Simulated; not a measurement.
**Structures of Cu$_{2}$Sb: which is lowest?**

Plane-wave DFT with scalar-relativistic PAW potentials, cutoff 420 eV, Γ-centred meshes chosen by cell and gap, Gaussian smearing with energies taken to zero width. Every cell was relaxed (cell and atoms) in a run of its own, within the symmetry of its start. Functional: PBE.

Relaxed structures (starts from databases or built by putting these elements on another compound's sites):
A. P4/nmm, 6 atoms in the computed cell, a = 4.035 Å, c = 6.142 Å; sites (symmetry × multiplicity) Cu -4m2 × 2 + 4mm × 2, Sb 4mm × 2; start: database
B. P6/mmm, 3 atoms in the computed cell, a = 4.194 Å, c = 3.368 Å; sites (symmetry × multiplicity) Cu -6m2 × 2, Sb 6/mmm × 1; start: built
C. I4/mmm, 3 atoms in the computed cell, a = 3.854 Å, c = 7.365 Å; sites (symmetry × multiplicity) Cu -4m2 × 4, Sb 4/mmm × 2; start: built

Rank them by energy. Could pressure change the order?

| structure | group | E − E(lowest) (meV/atom) | V (Å³/atom) | gap on mesh (eV) |
| --- | --- | --- | --- | --- |
| A | P4/nmm | 0.0 | 16.67 | 0.00 |
| C | I4/mmm | 127 | 18.23 | 0.00 |
| B | P6/mmm | 198 | 17.10 | 0.00 |

A is lowest, 127 meV/atom under C. The lowest is also the densest of these, so pressure wouldn't bring one of the others in at first order. Other structures may lie lower than all of these, and vibrations aren't counted.

Spin-orbit coupling is left out, which matters for the bands of heavy elements.

Run times: 3 timed runs behind this (PBE cell relaxation; inputs of 3 to 6 atoms) took 65 s to 2.8 min of wall time each, on one thread of various Arm Neoverse and Intel Xeon processors. Launch command: `dft run input.yaml --threads 1 --pin off --max-ram 2560MiB --backend cpu --events-out ev --progress --plain --runs-dir out`. The hosts were shared, so the times are rough. The program was a development build.
